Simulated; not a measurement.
Crystal: AlAs.

```xyz
2
Lattice="0.0000 2.6485 2.6485 2.6485 0.0000 2.6485 2.6485 2.6485 0.0000" Properties=species:S:1:pos:R:3 pbc="T T T"
As    0.0000    0.0000    0.0000
Al    2.6485    2.6485    2.6485
```

Measurements of this composition are mostly on another form, of space group No. 216.

```yaml
Program: an electronic-structure code
Task: relaxation of cell and atoms
Functional: RPBE
Dispersion: D3(BJ)
Potentials_or_basis: built-in PAW
Cutoff: "420 eV (not typed: the program's choice for these potentials)"
k_mesh: 9 × 9 × 9
Occupations: fermi-dirac, width 0.05 eV
Spin: no spin polarisation
```

At the start: volume 18.58 Å³/atom.

Question: How do energy, volume and symmetry change on relaxing?

Answer: It ends after 6 steps and the volume is 15.29 Å³/atom (-17.7 %); space group Fm-3m (No. 225, to 0.05 Å).

The path:
| step | energy change (eV) | largest force (eV/Å) | volume (Å³) |
| --- | --- | --- | --- |
| 1 | 0.0000 | 0.0000 | 37.15 |
| 2 | -0.3905 | 0.0000 | 31.98 |
| 3 | -0.4118 | 0.0000 | 30.05 |
| 4 | -0.4155 | 0.0000 | 30.61 |
| 5 | -0.4155 | 0.0000 | 30.57 |
| 6 | -0.4147 | 0.0000 | 30.57 |

Final structure:
```
As Al
1.0
     0.00000    2.48183    2.48183
     2.48183    0.00000    2.48183
     2.48183    2.48183    0.00000
As Al
1 1
Cartesian
  0.0000 0.0000 0.0000
  2.4818 2.4818 2.4818
```

Caveat: the volume moved by over 15 %; the plane-wave basis is chosen anew once the cell has moved, so the energies of steps on either side of that aren't comparable; pairwise dispersion overbinds metals, which lowers pressure and volume; the PAW data sets come from PBE, with cores solved anew for the run's functional, which leaves a small shift of forces and pressure.

The RPBE+D3(BJ) cell relaxation behind this (2 atoms in its input) took 4.2 s (wall time) on 2 threads of Arm Neoverse V1, with a peak memory of 0.31 GiB. The command was `dft run input.yaml --threads 2 --pin off --max-ram 5632MiB --backend cpu --events-out ev --progress --plain --runs-dir out`. The host was shared with other jobs. The program was a development build.
